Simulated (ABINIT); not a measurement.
# NbB2 (P6/mmm) in ABINIT: notebook

The runs below take NbB2 through single point, with LDA, PBEsol.

Everything below comes from runs of ABINIT 10.8.3 (patched build). Logs are shortened: lines on timing, memory, paths and dates and some standing lists are left out, and cuts for length are marked. The log counts tension as positive stress, the text compression.

**1. The crystal as given**

The structure is hexagonal, space group P6/mmm (No. 191). Conventional cell: a = 3.086 Å, b = 3.086 Å, c = 3.306 Å, α = 90.00°, β = 90.00°, γ = 120.00°. Nb (site symmetry 6/mmm) has 12 B at 2.43 Å as nearest neighbours. Around B (site symmetry -6m2) lie 3 B at 1.78 Å.

**2. Single point, LDA**

Contents of run.abi:

```
# Pseudopotentials
pp_dirpath "./"
pseudos "Nb.hgh, B.hgh"

# Structure
acell 3*1.0 Angstrom
rprim
     3.0860000000     0.0000000000     0.0000000000
    -1.5430000000     2.6725543961     0.0000000000
     0.0000000000     0.0000000000     3.3060000000
ntypat 2
znucl 41 5
natom 3
typat 1 2 2
xred
     0.0000000000     0.0000000000     0.0000000000
     0.6666666667     0.3333333333     0.5000000000
     0.3333333333     0.6666666667     0.5000000000

# Plane-wave basis
ecut 24.0

# k points
kptopt 1
ngkpt 8 8 6
nshiftk 1
shiftk 0.0 0.0 0.0

# Exchange and correlation
ixc 7

# Bands and occupations
nband 10
occopt 3
tsmear 0.05 eV

# SCF cycle
nstep 100
tolvrs 1.0e-10

# Output
iomode 3
prtwf 0
prteig 0
prtebands 0
enunit 1
prtden 1
prtvha 1
prtvclmb 1
prtpot 1
prtelf 1
```

Potentials or basis: HGH LDA.

Started as:

```console
abinit run.abi > log 2>&1
```

run.abo:

```text
.Version 10.8.3 of ABINIT
 Symmetries : space group P6/m m m (#191); Bravais hP (primitive hexag.)
================================================================================
 Values of the parameters that define the memory need of the present run
     intxc =       0    ionmov =       0      iscf =       7    lmnmax =       6
     lnmax =       6     mgfft =      30  mpssoang =       3    mqgrid =    3001
     natom =       3  nloc_mem =       1    nspden =       1   nspinor =       1
    nsppol =       1      nsym =      24    n1xccc =       0    ntypat =       2
    occopt =       3   xclevel =       1
       mpw =        1046          nfft =       21870          nkpt =          40
================================================================================
================================================================================

--------------------------------------------------------------------------------
------------- Echo of variables that govern the present computation ------------
--------------------------------------------------------------------------------
 -outvars: echo values of preprocessed input variables --------
            acell      1.8897261259E+00  1.8897261259E+00  1.8897261259E+00 Bohr
              amu      9.29063800E+01  1.08110000E+01
             ecut      2.40000000E+01 Hartree
           enunit           1
              ixc           7
         kptrlatt        8    0    0      0    8    0      0    0    6
          kptrlen      3.74846074E+01
            natom           3
            nband          10
            ngfft          27      27      30
             nkpt          40
            nstep         100
             nsym          24
           ntypat           2
           occopt           3
        prtebands           0
           prteig           0
           prtelf           1
           prtpot           1
         prtvclmb           1
           prtvha           1
            prtwf           0
            rprim      3.0860000000E+00  0.0000000000E+00  0.0000000000E+00
                      -1.5430000000E+00  2.6725543961E+00  0.0000000000E+00
                       0.0000000000E+00  0.0000000000E+00  3.3060000000E+00
          spgroup         191
           tolvrs      1.00000000E-10
           tsmear      1.83746611E-03 Hartree
            typat      1  2  2
           xangst      0.0000000000E+00  0.0000000000E+00  0.0000000000E+00
                       1.5430000000E+00  8.9085146537E-01  1.6530000000E+00
                       3.1119500753E-17  1.7817029307E+00  1.6530000000E+00
            xcart      0.0000000000E+00  0.0000000000E+00  0.0000000000E+00
                       2.9158474123E+00  1.6834652884E+00  3.1237172861E+00
                       5.8807333598E-17  3.3669305768E+00  3.1237172861E+00
             xred      0.0000000000E+00  0.0000000000E+00  0.0000000000E+00
                       6.6666666667E-01  3.3333333333E-01  5.0000000000E-01
                       3.3333333333E-01  6.6666666667E-01  5.0000000000E-01
            znucl       41.00000    5.00000

================================================================================

 chkinp: Checking input parameters for consistency.

================================================================================
== DATASET  1 ==================================================================

--- !DatasetInfo
iteration_state: {dtset: 1, }
dimensions: {natom: 3, nkpt: 40, mband: 10, nsppol: 1, nspinor: 1, nspden: 1, mpw: 1046, }
cutoff_energies: {ecut:  24.0, pawecutdg:  -1.0, }
electrons: {nelect:   1.10000000E+01, charge:   0.00000000E+00, occopt:   3.00000000E+00, tsmear:   1.83746611E-03, }
meta: {optdriver: 0, ionmov: 0, optcell: 0, iscf: 7, paral_kgb: 0, }
...

 Exchange-correlation functional for the present dataset will be:
  LDA: Perdew-Wang 92 LSD fit to Ceperley-Alder data - ixc=7
  J.P.Perdew and Y.Wang, PRB 45, 13244 (1992)

 Real(R)+Recip(G) space primitive vectors, cartesian coordinates (Bohr,Bohr^-1):
 R(1)=  5.8316948  0.0000000  0.0000000  G(1)=  0.1714767  0.0990021  0.0000000
 R(2)= -2.9158474  5.0503959  0.0000000  G(2)=  0.0000000  0.1980043  0.0000000
 R(3)=  0.0000000  0.0000000  6.2474346  G(3)=  0.0000000  0.0000000  0.1600657
 Unit cell volume ucvol=  1.8400174E+02 bohr^3
 Angles (23,13,12)=  9.00000000E+01  9.00000000E+01  1.20000000E+02 degrees

 getcut: wavevector=  0.0000  0.0000  0.0000  ngfft=  27  27  30
         ecut(hartree)=     24.000   => boxcut(ratio)=   2.02365

--- Pseudopotential description ------------------------------------------------
- pspini: atom type   1  psp file is ./Nb.hgh
    3    1    2    0      2001   0.00000      pspcod,pspxc,lmax,lloc,mmax,r2well

 pspatm : COMMENT -
  the projectors are not normalized,
  so that the KB energies are not consistent with
  definition in PRB44, 8503 (1991).
  However, this does not influence the results obtained hereafter.

- pspini: atom type   2  psp file is ./B.hgh
    3    1    1    0      2001   0.00000      pspcod,pspxc,lmax,lloc,mmax,r2well

 pspatm : COMMENT -
  the projectors are not normalized,
  so that the KB energies are not consistent with
  definition in PRB44, 8503 (1991).
  However, this does not influence the results obtained hereafter.

   4.33971567E+02                                ecore*ucvol(ha*bohr**3)
--------------------------------------------------------------------------------

================================================================================

--- !BeginCycle
iteration_state: {dtset: 1, }
solver: {iscf: 7, nstep: 100, nline: 4, wfoptalg: 0, }
tolerances: {tolvrs: 1.00E-10, }
...

     iter   Etot(hartree)      deltaE(h)  residm     vres2
 ETOT  1  -10.835938638403    -1.084E+01 1.535E-01 3.607E+02
 ETOT  2  -10.910345555479    -7.441E-02 2.050E-02 2.232E+02
 ETOT  3  -10.982087319048    -7.174E-02 1.148E-02 5.209E-01
 ETOT  4  -10.982304565912    -2.172E-04 1.576E-03 6.197E-04
 ETOT  5  -10.982305032920    -4.670E-07 7.084E-04 1.001E-05
 ETOT  6  -10.982305038378    -5.458E-09 5.611E-04 4.003E-08
 ETOT  7  -10.982305038422    -4.380E-11 3.247E-04 3.721E-09
 ETOT  8  -10.982305038424    -1.730E-12 2.842E-04 5.318E-11

 At SCF step    8       vres2   =  5.32E-11 < tolvrs=  1.00E-10 =>converged.

 Compute ELF
--------------------------------------------------------------------------------

 Compute kinetic energy density

 Compute gradient of the electron density
 Electron Localization Function (ELF) [min:0;max:1]
)     Maximum=    8.4182E-01  at reduced coord.    0.5185    0.5185    0.5000
)     Minimum=    0.0000E+00  at reduced coord.    0.0000    0.0000    0.0000
   Integrated=    7.0987E+01

--------------------------------------------------------------------------------
 End of ELF section

 Cartesian components of stress tensor (hartree/bohr^3)
  sigma(1 1)=  2.36114832E-04  sigma(3 2)=  0.00000000E+00
  sigma(2 2)=  2.36114832E-04  sigma(3 1)=  0.00000000E+00
  sigma(3 3)=  3.70802086E-04  sigma(2 1)=  0.00000000E+00

--- !ResultsGS
iteration_state: {dtset: 1, }
comment   : Summary of ground state results
lattice_vectors:
- [  5.8316948,   0.0000000,   0.0000000, ]
- [ -2.9158474,   5.0503959,   0.0000000, ]
- [  0.0000000,   0.0000000,   6.2474346, ]
lattice_lengths: [   5.83169,    5.83169,    6.24743, ]
lattice_angles: [ 90.000,  90.000, 120.000, ] # degrees, (23, 13, 12)
lattice_volume:   1.8400174E+02
convergence: {deltae: -1.730E-12, res2:  5.318E-11, residm:  2.842E-04, diffor: null, }
etotal    :  -1.09823050E+01
entropy   :   0.00000000E+00
fermie    :   3.08509491E-01
cartesian_stress_tensor: # hartree/bohr^3
- [  2.36114832E-04,   0.00000000E+00,   0.00000000E+00, ]
- [  0.00000000E+00,   2.36114832E-04,   0.00000000E+00, ]
- [  0.00000000E+00,   0.00000000E+00,   3.70802086E-04, ]
pressure_GPa:  -8.2676E+00
xred      :
- [  0.0000E+00,   0.0000E+00,   0.0000E+00, Nb]
- [  6.6667E-01,   3.3333E-01,   5.0000E-01,  B]
- [  3.3333E-01,   6.6667E-01,   5.0000E-01,  B]
cartesian_forces: # hartree/bohr
- [ -0.00000000E+00,  -0.00000000E+00,  -0.00000000E+00, ]
- [  2.30863008E-29,   1.33288820E-29,  -0.00000000E+00, ]
- [ -2.30863008E-29,  -1.33288820E-29,  -0.00000000E+00, ]
force_length_stats: {min:   0.00000000E+00, max:   2.66577640E-29, mean:   1.77718427E-29, }
...

 Integrated electronic density in atomic spheres:
 ------------------------------------------------
 Atom  Sphere_radius  Integrated_density
    1        2.00000          2.05223294
    2        2.00000          2.79696769
    3        2.00000          2.79696769
================================================================================

 ----iterations are completed or convergence reached----

 Mean square residual over all n,k,spin=   25.365E-07; max=  28.425E-05
 reduced coordinates (array xred) for    3 atoms
       0.000000000000      0.000000000000      0.000000000000
       0.666666666667      0.333333333333      0.500000000000
       0.333333333333      0.666666666667      0.500000000000
 rms dE/dt=  6.3466E-29; max dE/dt=  1.3463E-28; dE/dt below (all hartree)
    1       0.000000000000      0.000000000000      0.000000000000
    2      -0.000000000000      0.000000000000      0.000000000000
    3       0.000000000000      0.000000000000      0.000000000000

 cartesian coordinates (angstrom) at end:
    1      0.00000000000000     0.00000000000000     0.00000000000000
    2      1.54300000000000     0.89085146536667     1.65300000000000
    3      0.00000000000000     1.78170293073333     1.65300000000000

 cartesian forces (hartree/bohr) at end:
    1     -0.00000000000000    -0.00000000000000    -0.00000000000000
    2      0.00000000000000     0.00000000000000    -0.00000000000000
    3     -0.00000000000000    -0.00000000000000    -0.00000000000000
 frms,max,avg= 1.2566590E-29 2.3086301E-29   0.000E+00  0.000E+00  0.000E+00 h/b

 cartesian forces (eV/Angstrom) at end:
    1     -0.00000000000000    -0.00000000000000    -0.00000000000000
    2      0.00000000000000     0.00000000000000    -0.00000000000000
    3     -0.00000000000000    -0.00000000000000    -0.00000000000000
 frms,max,avg= 6.4620006E-28 1.1871453E-27   0.000E+00  0.000E+00  0.000E+00 e/A
 length scales=  1.889726125908  1.889726125908  1.889726125908 bohr
              =  1.000000000000  1.000000000000  1.000000000000 angstroms
 Fermi (or HOMO) energy (eV) =   8.39497   Average Vxc (eV)= -11.84957
 Eigenvalues (   eV  ) for nkpt=  40  k points:
 kpt#   1, nband= 10, wtk=  0.00260, kpt=  0.0000  0.0000  0.0000 (reduced coord)
  -6.11042    3.91663    3.91663    3.96281    5.13227    9.47140    9.47140   11.45528
  11.45528   12.91210
 prteigrs : prtvol=0 or 1, do not print more k-points.

--- !EnergyTerms
iteration_state     : {dtset: 1, }
comment             : Components of total free energy in Hartree
kinetic             :  9.38125261877011E+00
hartree             :  3.02399261660244E-01
xc                  : -3.82135051501962E+00
Ewald energy        : -1.50544063814479E+01
psp_core            :  2.35851884043250E+00
local_psp           : -1.69098167686382E+00
non_local_psp       : -2.45722763079343E+00
internal            : -1.09817954832619E+01
'-kT*entropy'       : -5.09555161797365E-04
total_energy        : -1.09823050384237E+01
total_energy_eV     : -2.98843744271731E+02
band_energy         :  8.48190114528263E-01
...

 Cartesian components of stress tensor (hartree/bohr^3)
  sigma(1 1)=  2.36114832E-04  sigma(3 2)=  0.00000000E+00
  sigma(2 2)=  2.36114832E-04  sigma(3 1)=  0.00000000E+00
  sigma(3 3)=  3.70802086E-04  sigma(2 1)=  0.00000000E+00

-Cartesian components of stress tensor (GPa)         [Pressure= -8.2676E+00 GPa]
- sigma(1 1)=  6.94673820E+00  sigma(3 2)=  0.00000000E+00
- sigma(2 2)=  6.94673820E+00  sigma(3 1)=  0.00000000E+00
- sigma(3 3)=  1.09093740E+01  sigma(2 1)=  0.00000000E+00

== END DATASET(S) ==============================================================
================================================================================

 -outvars: echo values of variables after computation  --------
            acell      1.8897261259E+00  1.8897261259E+00  1.8897261259E+00 Bohr
           etotal     -1.0982305038E+01
            fcart     -0.0000000000E+00 -0.0000000000E+00 -0.0000000000E+00
                       2.3086300845E-29  1.3328882008E-29 -0.0000000000E+00
                      -2.3086300845E-29 -1.3328882008E-29 -0.0000000000E+00
            rprim      3.0860000000E+00  0.0000000000E+00  0.0000000000E+00
                      -1.5430000000E+00  2.6725543961E+00  0.0000000000E+00
                       0.0000000000E+00  0.0000000000E+00  3.3060000000E+00
           strten      2.3611483232E-04  2.3611483212E-04  3.7080208620E-04
                       0.0000000000E+00  0.0000000000E+00  0.0000000000E+00
           xangst      0.0000000000E+00  0.0000000000E+00  0.0000000000E+00
                       1.5430000000E+00  8.9085146537E-01  1.6530000000E+00
                       3.1119500753E-17  1.7817029307E+00  1.6530000000E+00
             xred      0.0000000000E+00  0.0000000000E+00  0.0000000000E+00
                       6.6666666667E-01  3.3333333333E-01  5.0000000000E-01
                       3.3333333333E-01  6.6666666667E-01  5.0000000000E-01
 Calculation completed.
```

Wall time 7.4 s (1 thread of Arm Neoverse V2, shared host); peak memory 0.06 GiB.

What came out:

* Free energy: -298.8437 eV
* Band gap on the k mesh: none (metal or under the smearing width)
* Valence electrons inside the program's atomic spheres: Nb 2.05; B 2.80

Caveat: the cutoff is too short for stress, so the log's stress isn't used; HGH potentials are hard and often keep d shells in the core, so these values are rough.

(Part 1 of 2 ends here.)
